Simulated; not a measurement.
The system is MnBr2.

```
Br Mn
1.0
     3.82000    0.00000    0.00000
    -1.91000    3.30822    0.00000
     0.00000    0.00000    6.19000
Br Mn
2 1
Direct
  0.66667 0.33333 0.75000
  0.33333 0.66667 0.25000
  0.00000 0.00000 0.00000
```

* Program: an electronic-structure code
* Task: single point
* Functional: PBE
* Potentials or basis: built-in PAW
* Cutoff: 420 eV (not typed: the program's choice for these potentials)
* k mesh: 8 × 8 × 5
* Occupations: fermi-dirac, width 0.05 eV
* Spin: collinear spin, ferromagnetic start
* Starting moments: [0.0, 0.0, 4.0] μB

On this cell: pressure 1.2 GPa; largest force 0.221 eV/Å; net moment 5.00 μB per cell; site moments Br +0.11; Mn +4.42 μB; band gap on the k mesh 1.43 eV, indirect (least direct gap 1.50 eV).

The same run follows on a disturbed copy (atoms moved at random, drawn with an rms of 0.05 Å):

```
Br Mn
1.0
     3.82000    0.00000    0.00000
    -1.91000    3.30822    0.00000
     0.00000    0.00000    6.19000
Br Mn
2 1
Direct
  0.66800 0.34008 0.75358
  0.34828 0.68237 0.24341
  0.99953 0.99241 0.99940
```

What does the disturbed cell give?

The energy moves by -0.5 meV/atom; pressure 2.0 GPa; largest force 0.159 eV/Å; net moment 5.00 μB per cell; site moments Br +0.11; Mn +4.38 μB; band gap on the k mesh 1.38 eV, indirect (least direct gap 1.46 eV).

Forces in eV/Å, atoms in the order of the input:
```
Br   0.036 -0.050  0.022
Br  -0.039 -0.102  0.025
Mn   0.003  0.152 -0.047
```

Stress tensor (GPa, compression positive):
```
 1.99  0.02 -0.20
 0.02  1.97 -0.12
-0.20 -0.12  2.00
```

Caveats: odd divisions of the mesh miss points on the zone boundary, where band edges often lie, so the gap on the mesh can be too wide; the cell's inner coordinates are idealised or old, which leaves forces on the atoms; this functional lacks dispersion, which binds the layers, so the pressure and a relaxed spacing across them are unreliable (some runs).

A k mesh can miss the band edges.

Cost: of two timed runs behind this (PBE single point; inputs of 3 atoms), the shorter needed 6 s of wall time and the longer 43 s, on 2 threads of Arm Neoverse V1. Launch command: `dft run input.yaml --threads 2 --pin off --max-ram 5120MiB --backend cpu --events-out ev --progress --plain --runs-dir out`. The hosts were shared, so the times are rough. The program was a development build.
